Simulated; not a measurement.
ThSi2:

```
Th Si
1.0
     3.98500    0.00000    0.00000
    -1.99250    3.45111    0.00000
     0.00000    0.00000    4.22000
Th Si
1 2
Direct
  0.00000 0.00000 0.00000
  0.66667 0.33333 0.50000
  0.33333 0.66667 0.50000
```

Base run:

| Property | Result |
| --- | --- |
| Program | unnamed code |
| Functional | LDA |
| Potentials or basis | all-electron LAPW, scalar-relativistic |
| Cutoff | 212 eV (chosen from the basis error) |
| Basis error allowed | 0.002 eV/atom |
| k mesh | 8 × 8 × 6 |
| Occupations | fermi-dirac, width 0.05 eV |
| Spin | no spin polarisation |
| Hubbard terms | Th f U = 6 eV |

Its results: band gap on the k mesh none (metal or under the smearing width); pressure 6.3 GPa.

Q: The run is repeated on the same cell with these changes: hubbard terms from Th f U = 6 eV to Th f U = 3 eV. What comes out?

A: Band gap on the k mesh none (metal or under the smearing width); pressure 3.8 GPa.

Caveats: U is the effective U less J, on atomic orbitals that reach past the spheres; spin-orbit coupling is left out, which moves the levels of the heavy elements; U without spin polarisation on a metal has little footing; the U is typed as a test and isn't derived for this compound.

Timing: two timed runs behind this (LDA+U single point; inputs of 3 atoms) took 4.1 s of wall time each, on 4 threads of AMD EPYC 7R13 (Zen 3). Launch command: `dft run input.yaml --threads 4 --pin off --max-ram 12288MiB --backend cpu --events-out ev --progress --plain --runs-dir out`. The hosts were shared, so the times are rough. The program was a development build.
